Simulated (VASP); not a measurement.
Input of a VASP 6.6.1 run:

The input INCAR:

```
SYSTEM = AlP
  PREC = Accurate
  ENCUT = 520
  EDIFF = 1E-6
  ISMEAR = 0
  SIGMA = 0.05
  LREAL = .False.
  LASPH = .True.
  NELM = 100
  ALGO = Fast
  ISIF = 2
  LWAVE = .False.
  LCHARG = .True.
  GGA = PE
  LELF = .True.
  LVHAR = .True.
  NBANDS = 16
```

KPOINTS

```
regular mesh
0
Gamma
  9 9 4
  0 0 0
```

The input POSCAR:

```
AlP
1.0
    3.8196406250      0.0000000000      0.0000000000
   -1.9098203125      3.3079058145      0.0000000000
    0.0000000000      0.0000000000      6.6040501656
Al P
2 2
Direct
    0.3155849359      0.6666666667      0.0000436917
    0.6844150641      0.3333333333      0.5000436917
    0.3176811847      0.6666666667      0.3749563083
    0.6823188153      0.3333333333      0.8749563083
```

Potentials or basis: VASP PAW PBE potentials, release 64 (Al, P).

The run is started by

```sh
$ cat potpaw_PBE.64/Al/POTCAR potpaw_PBE.64/P/POTCAR > POTCAR
$ mpirun -np 1 vasp_std > vasp.out
```

Q: What does it give for the largest force?

A: 1.380 eV/Å.

Q: What does it give for the pressure?

A: 1.0 GPa.

Stress tensor (GPa, compression positive):
```
 4.23  3.85  0.00
 3.85  3.61  0.00
 0.00  0.00 -4.98
```

Caveat: forces of over 1 eV/Å show positions far from the minimum, so gaps and moduli don't describe the material at rest.

Run time: the PBE single point behind this (4 atoms in its input) took 76 s (wall time) on one MPI rank of Intel Xeon Platinum 8559C (Emerald Rapids). The host was shared with other jobs.
